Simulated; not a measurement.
BaAlGeH: convergence with k mesh

Input of the first run (k mesh 2 × 2 × 2); the others differ in this setting and in those tied to it:

input.yaml

```yaml
crystal:
  lattice:
    - [4.34484, 0.0, 0.0]
    - [-2.17242, 3.7627418154, 0.0]
    - [0.0, 0.0, 5.21606]
  atoms:
    - { symbol: Ba, position: [-0.009113, -0.015537, 0.000119] }
    - { symbol: Ge, position: [0.329827, 0.655634, 0.450759] }
    - { symbol: Al, position: [0.673798, 0.336208, 0.5383] }
    - { symbol: H, position: [0.666193, 0.332144, 0.877661] }
hamiltonian:
  xc: r2scan
  pseudopotentials: { kind: nc, source: spms }
kpoints:
  mp_grid: { grid: [2, 2, 2] }
scf:
  occupations: { method: gaussian, width: 0.1 }
output:
  forces: true
  stress: true
  eigenvalues: true
```

Potentials or basis: SPMS NC.

The run is started by

```bash
$ dft run input.yaml --threads 2 --pin off --max-ram 5632MiB --backend cpu --events-out ev --progress --plain --runs-dir out
```

The cell isn't the ideal one: atoms moved at random, drawn with an rms of 0.05 Å.

Hardware: 2 threads of Arm Neoverse V1, with other jobs on the host.

```csv
k mesh,"energy less the tightest run, at zero smearing (meV/atom)",pressure (GPa),largest force (eV/Å),gap on the mesh (eV),SCF cycles,CPU time (s),peak memory (GiB)
2 × 2 × 2,268.11,-0.52,0.667,0.796,8,15,0.63
3 × 3 × 2,61.65,-0.44,0.495,1.173,8,17,0.59
4 × 4 × 3,16.97,-0.34,0.498,0.951,8,30,0.62
5 × 5 × 4,5.97,-0.31,0.493,0.950,8,50,0.66
6 × 6 × 5,2.18,-0.28,0.490,0.895,8,80,0.73
8 × 8 × 6,0.37,-0.26,0.490,0.855,8,160,0.94
10 × 10 × 7,0.06,-0.26,0.490,0.877,8,280,1.3
12 × 12 × 9,0.00,-0.25,0.490,0.869,8,510,1.9
```

Against the tightest run, the energy stays within 1 meV/atom from 8 × 8 × 6 on; the pressure stays within 0.1 GPa from 4 × 4 × 3 on; the largest force stays within 0.005 eV/Å from 5 × 5 × 4 on; the gap on the mesh stays within 0.01 eV from 10 × 10 × 7 on. Meshes of other sizes hit other points, so gaps and Fermi surfaces needn't settle smoothly. The tightest run that finished is the yardstick and may itself not be fully converged.

Caveat, for the tightest run too: the meta-GGA runs on potentials made for a GGA; odd divisions of the mesh miss points on the zone boundary, where band edges often lie, so the gap on the mesh can be too wide; the potentials were made for another functional, which shifts forces and pressure; spin-orbit coupling is left out, which moves the levels of the heavy elements.
